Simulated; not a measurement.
The system is SiO2.

```
CELL_PARAMETERS angstrom
4.91497 0.00000 0.00000
-2.45748 4.25649 0.00000
0.00000 0.00000 5.43130
ATOMIC_POSITIONS crystal
Si 0.46891 0.00000 0.33333
Si 0.00000 0.46891 0.66667
Si 0.53109 0.53109 0.00000
O 0.85583 0.58661 0.88178
O 0.73078 0.14417 0.54844
O 0.41339 0.26922 0.21511
O 0.14417 0.73078 0.45156
O 0.58661 0.85583 0.11822
O 0.26922 0.41339 0.78489
```

The cell comes from a database or a generator and needn't be the stable form of this composition.

A run of the program on this cell left the log below. Logs are shortened: lines on timing, memory, paths and dates and some standing lists are left out, and cuts for length are marked.

```text
Warning: RAYON_NUM_THREADS=8 ignored (pool sized by the plan → 8); use --threads N
Si: projections on atomic orbitals take those of the free atom 1s2 2s2 2p6 3s2 3p2, of charge +0.00 (hamiltonian.pseudopotentials.projection_atoms)
O: projections on atomic orbitals take those of the free atom 1s2 2s2 2p4, of charge +0.00 (hamiltonian.pseudopotentials.projection_atoms)
LAPW: plane waves up to 12.064 Å⁻¹, error target 1.0e-3 eV per atom; small_component_spin mean_spin; O in spheres of 0.777 Å, 8 of its electrons in bands, Dirac shells []; Si in spheres of 0.835 Å, 12 of its electrons in bands, Dirac shells [] (how accurate: hamiltonian.pseudopotentials.lapw.basis_error, Limitations)
Engine: dft, x86_64-unknown-linux-gnu
Pseudopotentials: kind: all_electron
Pseudopotential: Si, LAPW, valence charge 12, lapw/all_electron/scalar/gaussian/Si, Koelling and Harmon's equation, gaussian nucleus
Pseudopotential: O, LAPW, valence charge 8, lapw/all_electron/scalar/gaussian/O, Koelling and Harmon's equation, gaussian nucleus
Functional definition: PBE
  parameter kappa = 0.804
  parameter beta = 0.06672455060314922
  exchange = pbe_x(kappa = kappa, mu = beta*pi^2/3)
  correlation = pbe_c(beta = beta)
Crystal: 9 atoms, lattice volume = 113.625 Å³
Basis set: ecut = 554.4861385231277 eV, 3357 PW (Γ), exchange–correlation at level 2
Bands: 51, of which v1, the nominal top of the filled ones, is band 42 counted from 1 (41 counted from 0)
Symmetry: 6 space group operations
[... 40 lines left out ...]
  atom   4  O      0.10159188     0.22696381     0.13860936
  atom   5  O      0.14576049    -0.20146305     0.13860936
  atom   6  O     -0.24735237    -0.02550076     0.13860936
  atom   7  O     -0.24735237     0.02550076    -0.13860936
  atom   8  O      0.14576049     0.20146305    -0.13860936
  atom   9  O      0.10159188    -0.22696381    -0.13860936
  max |Σ_I F_I| component: 2.78e-17 eV/Å
--- Stress (GPa, compression-positive) ---
        5.567596      -0.000000       0.000000
       -0.000000       5.567596      -0.000000
        0.000000      -0.000000       5.364594
  P = ⅓ Tr σ = 5.4999 GPa (54.999 kbar)
--- Band table (eV; the first three rows and the last of 27) ---
  k-point 0: bands = ["-500.2386", "-500.2386", "-500.2386", "-500.2386", "-500.2386", "-500.2386", "-128.9842", "-128.9841", "-128.9841", "-85.0535", "-85.0535", "-85.0533", "-85.0391", "-85.0391", "-85.0386", "-85.0370", "-85.0361", "-85.0361", "-16.1927", "-14.6806", "-14.6806", "-14.0283", "-14.0018", "-14.0018", "-5.0139", "-5.0139", "-2.2067", "-2.1624", "-1.9946", "-1.9946", "0.2685", "0.2685", "0.5198", "0.7507", "1.7216", "1.7216", "1.7473", "2.1854", "2.1854", "2.4938", "2.8844", "2.8844", "9.1412", "12.4659", "12.4659", "12.9333", "12.9333", "14.1296", "14.8253", "15.3821", "15.7840"]
  k-point 1: bands = ["-500.2386", "-500.2386", "-500.2386", "-500.2386", "-500.2386", "-500.2386", "-128.9842", "-128.9841", "-128.9841", "-85.0536", "-85.0535", "-85.0533", "-85.0392", "-85.0390", "-85.0386", "-85.0369", "-85.0363", "-85.0359", "-16.1152", "-15.1209", "-14.3051", "-14.0277", "-14.0134", "-13.9890", "-5.6753", "-4.1974", "-2.3618", "-2.2334", "-2.2014", "-1.6947", "0.1834", "0.4569", "0.5697", "0.8834", "1.5369", "1.6460", "1.7106", "1.8228", "2.1675", "2.5935", "2.9243", "3.0665", "9.5345", "12.2905", "12.4989", "12.5516", "13.2616", "14.0975", "14.3795", "15.4274", "15.4717"]
  k-point 2: bands = ["-500.2386", "-500.2386", "-500.2386", "-500.2386", "-500.2386", "-500.2386", "-128.9842", "-128.9842", "-128.9841", "-85.0536", "-85.0534", "-85.0533", "-85.0393", "-85.0388", "-85.0387", "-85.0368", "-85.0366", "-85.0358", "-15.8909", "-15.5451", "-14.0844", "-14.0256", "-14.0213", "-13.9804", "-6.0477", "-3.3869", "-2.7444", "-2.3509", "-2.3237", "-1.4586", "0.3364", "0.5543", "0.6055", "1.1015", "1.2966", "1.3703", "1.5014", "1.6806", "2.0187", "2.8371", "3.0600", "3.0755", "10.5107", "11.6557", "12.2710", "12.5597", "13.2687", "13.7447", "14.5980", "14.9769", "14.9778"]
  k-point 26: bands = ["-500.2386", "-500.2386", "-500.2386", "-500.2386", "-500.2386", "-500.2386", "-128.9842", "-128.9841", "-128.9841", "-85.0535", "-85.0535", "-85.0534", "-85.0391", "-85.0390", "-85.0388", "-85.0366", "-85.0363", "-85.0362", "-15.6036", "-15.0910", "-14.8755", "-14.1169", "-14.0770", "-14.0477", "-4.7038", "-4.2196", "-3.3193", "-2.0154", "-1.7744", "-1.7514", "-0.0554", "0.3840", "0.4088", "1.2233", "1.2528", "1.2901", "2.1202", "2.1212", "2.2933", "2.5180", "2.5631", "2.7563", "12.0884", "12.7560", "12.9240", "13.2261", "13.3617", "13.4262", "14.1664", "14.2782", "14.7765"]
--- Löwdin populations: 9 sites ---
  site symbol       q [e]
     0     Si     12.1952
     1     Si     12.1952
     2     Si     12.1952
     3      O      8.7955
     4      O      8.7955
     5      O      8.7955
     6      O      8.7955
     7      O      8.7955
     8      O      8.7955
  spilling = 0.007128 (of n_electrons = 90.000000)
```

**Question.** Write the input and the command behind it.

**Answer.** Single point with PBE, no spin polarisation. The files as run (others can give the same):

input.yaml
```yaml
crystal:
  lattice:
    - [4.9149661767, 0.0, 0.0]
    - [-2.4574830884, 4.2564855678, 0.0]
    - [0.0, 0.0, 5.43130114]
  atoms:
    - { symbol: Si, position: [0.46891141, 0.0, 0.3333333333] }
    - { symbol: Si, position: [0.0, 0.46891141, 0.6666666667] }
    - { symbol: Si, position: [0.53108859, 0.53108859, 0.0] }
    - { symbol: O, position: [0.85582882, 0.58660571, 0.8817756867] }
    - { symbol: O, position: [0.73077689, 0.14417118, 0.5484423533] }
    - { symbol: O, position: [0.41339429, 0.26922311, 0.21510902] }
    - { symbol: O, position: [0.14417118, 0.73077689, 0.4515576467] }
    - { symbol: O, position: [0.58660571, 0.85582882, 0.1182243133] }
    - { symbol: O, position: [0.26922311, 0.41339429, 0.78489098] }
kpoints:
  mp_grid: { grid: [6, 6, 5] }
scf:
  occupations: { method: fermi_dirac, width: 0.05 }
hamiltonian:
  xc: pbe
  pseudopotentials: { kind: all_electron, lapw: { basis_error: 0.001 } }
output:
  forces: true
  stress: true
  eigenvalues: true
  populations: true
```

Potentials or basis: all-electron LAPW, scalar-relativistic.
The run is started by
```bash
$ dft run input.yaml --threads 8 --pin off --max-ram 24576MiB --backend cpu --events-out ev --progress --plain --runs-dir out
```

Caveat: an odd mesh through Γ misses points on the zone boundary, where band edges often lie.

The PBE single point behind this (9 atoms in its input) took 29 s of wall time on 8 threads of Intel Xeon Platinum 8259CL (Skylake/Cascade Lake), with a peak memory of 1.4 GiB. The host was shared, so the time is rough. The program was a development build.
